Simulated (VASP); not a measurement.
The system is TlI.

```
Tl I
1.0
     4.19589    0.00000    0.00000
     0.00000    4.19589    0.00000
     0.00000    0.00000    4.19589
Tl I
1 1
Direct
  0.00000 0.00000 0.00000
  0.50000 0.50000 0.50000
```

```yaml
Program: VASP 6.6.1
Task: relaxation of cell and atoms
Functional: PBE
Potentials_or_basis: VASP PAW PBE potentials, release 64 (Tl_d, I)
Cutoff: 600 eV
k_mesh: 6 × 6 × 6
Occupations: gaussian, width 0.02 eV
Spin: no spin polarisation
```

At the start: pressure 1.2 GPa; volume 36.94 Å³/atom.

Task: Where does the relaxation end?

Result: Over 3 steps the energy falls by 8.7 meV/atom and the volume is 39.30 Å³/atom (+6.4 %); space group Pm-3m (No. 221, to 0.05 Å).

The path:
```tsv
step	energy change (eV)	largest force (eV/Å)	pressure (GPa)	volume (Å³)
1	0.0000	0.0000	1.22	73.87
2	-0.0153	0.0000	0.39	76.93
3	-0.0174	0.0000	0.01	78.60
```

Final structure:
```xyz
2
Lattice="4.2835 0.0000 0.0000 0.0000 4.2835 0.0000 0.0000 0.0000 4.2835" Properties=species:S:1:pos:R:3 pbc="T T T"
Tl    0.0000    0.0000    0.0000
I     2.1418    2.1418    2.1418
```

The PBE cell relaxation behind this (2 atoms in its input) took 23 s of wall time on one MPI rank of Intel Xeon 6975P-C (Granite Rapids). The command was `mpirun -np 1 vasp_std > vasp.out`. The host was shared with other jobs, which can slow a run.
